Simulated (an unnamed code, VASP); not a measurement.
**One calculation of HgS, two programs**

```
CELL_PARAMETERS angstrom
0.00000 2.79076 2.79076
2.79076 0.00000 2.79076
2.79076 2.79076 0.00000
ATOMIC_POSITIONS crystal
Hg 0.00000 0.00000 0.00000
S 0.50000 0.50000 0.50000
```

Measurements of this composition are mostly on another form, of space group No. 152.

Alike in both runs: task single point; functional PBE; dispersion D3(BJ); k mesh 10 × 10 × 10; occupations gaussian, width 0.05 eV; no spin polarisation.

```csv
,VASP,unnamed code
version,VASP 6.6.1,unnamed code
potentials or method,"VASP PAW PBE potentials, release 64 (Hg, S)","scalar-relativistic, plane waves, PAW"
plane-wave cutoff (eV),520,420
valence electrons in the cell,18,26
```

```csv
,VASP,unnamed code,unnamed code less VASP
gap on the k mesh at the Fermi level (eV),none,none,-
pressure (GPa),-3.0,-3.3,-0.31
```

A gap of «none» marks a metal or a gap that the smearing closes. With one functional, cell and mesh, what is left measures potentials, basis and numerics. The two sets of potentials don't hold the same shells in valence.

Caveats: pairwise dispersion overbinds metals, which lowers pressure and volume. Spin-orbit coupling is left out, which matters for the levels of Hg.

How long it took:

- unnamed code: 0.85 s of wall time on 1 thread of an AMD EPYC 9R45 (Zen 5), started by `dft run input.yaml --threads 1 --pin off --max-ram 2560MiB --backend cpu --events-out ev --progress --plain --runs-dir out`.

Each run was timed once on a shared host, so it is rough. A run may also have computed things that aren't shown. The unnamed code was a development build.
